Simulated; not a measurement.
# Cs2O: energy and pressure over a range of volumes

One table from this session's results is given with a row withheld; the runs are named, their logs left out.

Method: DFT LDA, scalar-relativistic.

### The starting structure

It takes space group R-3m (No. 166, trigonal). The conventional cell has a = 4.256 Å, b = 4.256 Å, c = 18.990 Å, α = 90.00°, β = 90.00°, γ = 120.00°. Around Cs (site symmetry 3m) lie 3 O at 2.86 Å. Around O (site symmetry -3m) lie 6 Cs at 2.86 Å.

Structure file:

```xyz
3
Lattice="2.1280 1.2286 6.3300 -2.1280 1.2286 6.3300 0.0000 -2.4572 6.3300" Properties=species:S:1:pos:R:3 pbc="T T T"
Cs    0.0000    0.0000    4.8614
Cs    0.0000    0.0000   14.1286
O     0.0000    0.0000    0.0000
```

Atoms are numbered in the order of the input: Cs1, Cs2, O3.

Set-up of the first run:

input.yaml reads:

```yaml
crystal:
  lattice:
    - [2.099238838, 1.2119961082, 6.2444489722]
    - [-2.099238838, 1.2119961082, 6.2444489722]
    - [0.0, -2.4239922164, 6.2444489722]
  atoms:
    - { symbol: Cs, position: [0.256, 0.256, 0.256] }
    - { symbol: Cs, position: [0.744, 0.744, 0.744] }
    - { symbol: O, position: [0.0, 0.0, 0.0] }
kpoints:
  mp_grid: { grid: [8, 8, 8] }
  band_path:
    path:
      - [0.0, 0.0, 0.0]
      - [0.5, 0.5, 0.5]
      - [0.8082189251, 0.1917810749, 0.5]
      - [0.5, -0.1917810749, 0.1917810749]
      - [0.5, 0.0, 0.0]
      - [0.0, 0.0, 0.0]
      - [0.3458905375, -0.3458905375, 0.0]
      - [0.6541094625, 0.0, 0.3458905375]
      - [0.5, 0.0, 0.5]
    npoints: 5
scf:
  occupations: { method: fermi_dirac, width: 0.03 }
hamiltonian:
  xc: lda
  pseudopotentials: { kind: all_electron, lapw: { basis_error: 0.001 } }
output:
  forces: true
  stress: true
  eigenvalues: true
```

Command:

```sh
> dft run input.yaml --threads 1 --pin off --max-ram 4096MiB --backend cpu --events-out ev --progress --plain --runs-dir out
```

Among the steps run: Volume × 0.96, LAPW; Volume × 0.96, PAW; Volume × 0.96, crystal datasets; Volume × 0.99, LAPW; Volume × 0.99, PAW; Volume × 0.99, crystal datasets; Volume × 1.02, LAPW; Volume × 1.02, PAW; Volume × 1.02, crystal datasets; Volume × 1.06, LAPW; Volume × 1.06, PAW; Volume × 1.06, crystal datasets.

One table of the session follows, with a row left open; its other results are not shown here.

It belongs to the step «The equation of state». 

```
          method  volume (Å³/atom)  pressure (GPa)  gap on the k mesh (eV)  largest force (eV/Å)
            LAPW            31.775           -1.32                    1.07                 0.095
            LAPW            32.768           -1.96                    0.98                 0.216
            LAPW            33.761           -2.49                    0.89                 0.324
            LAPW            35.085           -3.04                    0.78                 0.450
             PAW            31.775           -1.33                    1.07                 0.097
             PAW            32.768           -1.97                    0.97                 0.218
             PAW            33.761           -2.50                    0.88                 0.325
             PAW            35.085               ?                       ?                     ?
crystal datasets            31.775           -1.32                    1.07                 0.095
crystal datasets            32.768           -1.97                    0.98                 0.215
crystal datasets            33.761           -2.49                    0.89                 0.323
crystal datasets            35.085           -3.05                    0.78                 0.449
```

**Question.** Estimate the row for PAW, 35.085.

The run gave: pressure (GPa): -3.05; gap on the k mesh (eV): 0.77; largest force (eV/Å): 0.451.

Limits of these values: Warnings in the runs' records: gradients without spin orbit, crystal datasets made.

Cost: 12 timed runs behind this (inputs of 3 atoms) took 7.4 to 50 s of wall time each (median 14 s), on one thread of Arm Neoverse V2. The hosts were shared with other jobs. The program was a development build.
